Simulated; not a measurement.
## Density of states of Ba₂NCl

```cif
data_structure
_symmetry_space_group_name_H-M 'R-3m:H'
_symmetry_Int_Tables_number 166
_cell_length_a 4.1323
_cell_length_b 4.1323
_cell_length_c 22.9438
_cell_angle_alpha 90.000
_cell_angle_beta 90.000
_cell_angle_gamma 120.000
_cell_volume 339.29
loop_
_atom_site_label
_atom_site_type_symbol
_atom_site_symmetry_multiplicity
_atom_site_Wyckoff_symbol
_atom_site_fract_x
_atom_site_fract_y
_atom_site_fract_z
_atom_site_occupancy
Ba1 Ba 6 c 0.33333 0.66667 0.89812 1
N1 N 3 b 0.66667 0.33333 0.83333 1
Cl1 Cl 3 a 0.00000 0.00000 0.00000 1
```

The runs use the primitive cell with vectors (2.066, 1.193, 7.648), (-2.066, 1.193, 7.648), (0.000, -2.386, 7.648) Å, to which the k mesh refers.

The cell is the one relaxed in the Materials Project (mp-1018099), not relaxed further here; entries there can be hypothetical.

No spin–orbit coupling, which matters for the heavy atoms here.

Method: DFT, PBEsol, all-electron LAPW, scalar-relativistic.

Settings: a Γ-centred 8×8×8 k mesh, Fermi–Dirac smearing of 0.03 eV, basis error target 1 meV/atom, no spin polarisation.

States per eV and cell, averaged over 0.4 eV, from -5.1 to 3.9 eV, with energies (bin centres) from the valence-band top; empty bins are left out. The partial columns, the largest 5 alone, are projections on Löwdin-orthogonalised atomic shells (those that the program's projection atoms carry: the occupied ones and, for some elements, an empty d or f shell; other empty shells have no column), summed over atoms of an element. Weights on diffuse s and p shells depend on that basis and aren't pure angular character.

| E (eV) | total | Cl 3p | N 2p | Ba 6s | Ba 5p | N 2s |
| --- | --- | --- | --- | --- | --- | --- |
| -5.0 | 0.02 | 0.02 | 0.00 | 0.00 | 0.00 | 0.00 |
| -4.6 | 8.42 | 7.69 | 0.04 | 0.35 | 0.17 | 0.01 |
| -4.2 | 4.62 | 4.43 | 0.01 | 0.06 | 0.04 | 0.01 |
| -3.8 | 1.94 | 1.89 | 0.00 | 0.00 | 0.01 | 0.00 |
| -1.4 | 0.11 | 0.00 | 0.07 | 0.02 | 0.00 | 0.00 |
| -1.0 | 1.96 | 0.04 | 1.33 | 0.32 | 0.03 | 0.00 |
| -0.6 | 7.05 | 0.09 | 5.38 | 0.59 | 0.15 | 0.01 |
| -0.2 | 5.88 | 0.03 | 4.87 | 0.11 | 0.17 | 0.00 |
| 1.0 | 0.10 | 0.00 | 0.00 | 0.00 | 0.00 | 0.00 |
| 1.4 | 0.97 | 0.00 | 0.01 | 0.01 | 0.00 | 0.00 |
| 1.8 | 2.04 | 0.01 | 0.03 | 0.05 | 0.00 | 0.01 |
| 2.2 | 1.84 | 0.01 | 0.05 | 0.16 | 0.00 | 0.03 |
| 2.6 | 1.37 | 0.01 | 0.03 | 0.18 | 0.01 | 0.02 |
| 3.0 | 3.36 | 0.02 | 0.16 | 0.42 | 0.01 | 0.03 |
| 3.4 | 3.81 | 0.04 | 0.23 | 0.77 | 0.03 | 0.02 |
| 3.8 | 4.93 | 0.07 | 0.37 | 1.03 | 0.03 | 0.03 |

Task: Which of the resolved shells contributes most in the top eV of the valence band?

Result: N 2p, with 78 % of all states there; Ba 6s follows with 7 %.

Time and hardware: the run behind this (4 atoms in its input) took 73 s of wall time on one thread of Intel Xeon Platinum 8488C (Sapphire Rapids). The command was `dft run input.yaml --threads 1 --pin off --max-ram 4096MiB --backend cpu --events-out ev --progress --plain --runs-dir out`. The host was shared with other jobs. The program was a development build.
